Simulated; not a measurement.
# Forms of Na3Sb: one energy to predict

Level of theory: DFT PBE, scalar-relativistic, plane waves, PAW. All cells share a 420 eV cutoff and Γ-centred k meshes spaced at most about 0.3 Å⁻¹ (about 0.25 or finer for metals, 2π included). No spin polarisation.

These are static total energies at zero pressure. Rows are sorted by volume; energies count from the lowest form computed. Coordination counts Na atoms around Sb (those within 1.25 times the shortest such distance or 1.15 times the sum of covalent radii; a plus sign parts nearer from farther groups).

| row | form | source | atoms | coordination | V (Å³/atom) | gap on mesh (eV) | ΔE (meV/atom) |
| --- | --- | --- | --- | --- | --- | --- | --- |
| 1 | Cu3Au (L1_2) type, Pm-3m | invented | 4 | Sb 12 | 28.2 | 0 | ? |
| 2 | Na3As type, P6_3/mmc | COD | 8 | Sb 5+6 | 29.8 | 0.39 | 0 |
| 3 | Im-3m | invented | 4 | Sb 6 | 30.5 | 0 | 238 |
| 4 | P6_3/mcm | invented | 8 | Sb 6 | 32.0 | 0 | 289 |
| 5 | Li3N type, P6/mmm | invented | 4 | Sb 8 | 39.8 | 0.38 | 84 |

The cell of row 1:

Space group Pm-3m (No. 221). a = 4.834 Å, b = 4.834 Å, c = 4.834 Å, α = 90.00°, β = 90.00°, γ = 90.00°
```tsv
atom	site	symmetry	x	y	z
Na	3c	4/mm.m	0.0000	0.5000	0.5000
Sb	1a	m-3m	0.0000	0.0000	0.0000
```

Q: How far above the lowest form does the open row lie?

A: 175 meV/atom, which puts it above row 5 and below row 3. Counting Na atoms around Sb, row 1 has Sb 12 and the lowest form (row 2) has Sb 5+6.

The lowest form is a structure that the Crystallography Open Database (COD) lists.

These runs have no spin–orbit coupling, which can matter for Sb. Kohn–Sham gaps at this level usually fall short of measured ones. The missing spin–orbit coupling can work the other way here. Cells relaxed within their symmetry can be saddle points. Some types were kept out of the candidates beforehand, so the set may lack a known form.
